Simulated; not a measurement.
Input of a run:

File run.py:

```python
import json

import ase.io
import numpy as np

import dft as az

atoms = ase.io.read("NiO2.xyz")
atoms.set_initial_magnetic_moments([1.0, 0.0, 0.0])

calculation = (
    az.Crystal.from_ase(atoms)
    .calculation()
    .kpoints(8, 8, 8)
    .functional("r2scan")
    .pseudopotentials(kind="paw", partial_waves="polarizable")
    .hubbard("Ni", "d", u_eff=5.0)
    .spin("collinear")
    .occupations(method="tetrahedron")
    .forces()
    .stress()
)
outcome = calculation.run(threads=2, events_out="events.jsonl")

report = outcome.report
for line in open("events.jsonl"):
    event = json.loads(line)
    if event["event"] == "scf_iter":
        d = event["data"]
        print(f"SCF {d['iter']:3d}  HF = {d['harris_foulkes_ev']:.6f} eV  dr2 = {d['dr2_ev']:.2e} eV")
    elif event["event"] in ("relax_step", "md_step"):
        d = event["data"]
        print(f"{event['event']} {d['step']:3d}  E = {d['lagrangian_ev']:.6f} eV")
np.set_printoptions(precision=5, suppress=True, linewidth=110)
print("converged:", report["converged"], "after", report["n_iterations"], "iterations")
print(f"free energy {report['free_energy_ev']:.6f} eV, Fermi level {report['fermi_energy_ev']:.4f} eV")
for key in ("band_edges_ev", "magnetization_mub", "site_moments_mub", "site_moments_nc_mub", "forces_ev_ang",
                "stress_gpa"):
    if report.get(key) is not None:
        print(key, np.array(report[key]), sep="\n")
```

Contents of NiO2.xyz:

```xyz
3
Lattice="1.4021288975 0.8095194964 6.9742947559 -1.4021288975 0.8095194964 6.9742947559 0.0000000000 -1.6190389928 6.9742947559" Properties=species:S:1:pos:R:3 pbc="T T T"
Ni    -0.0153771476     -0.0018044190     -0.0119678898
O      0.0246283941      0.0064607751      7.9349271413
O      0.0104430560      0.0473212717     12.9572772038
```

Potentials or basis: built-in PAW polarizable.

Command:

```console
$ python run.py
```

(1) Predict the pressure.

(2) Estimate the absolute moment.

Answers

(1) -0.1 GPa.

(2) 1.80 μB per cell.

Caveat: the magnetic or orbital state may not be the lowest; the PAW data sets were made with another functional, which shifts forces and pressure a little; with tetrahedron occupations forces and stress needn't match the slope of the energy; the starting moments weren't kept.

Run time: the r2SCAN+U single point behind this (3 atoms in its input) needed 5.8 min of wall time on 2 threads of Intel Xeon Platinum 8488C (Sapphire Rapids). The host was shared, and the program was a development build.
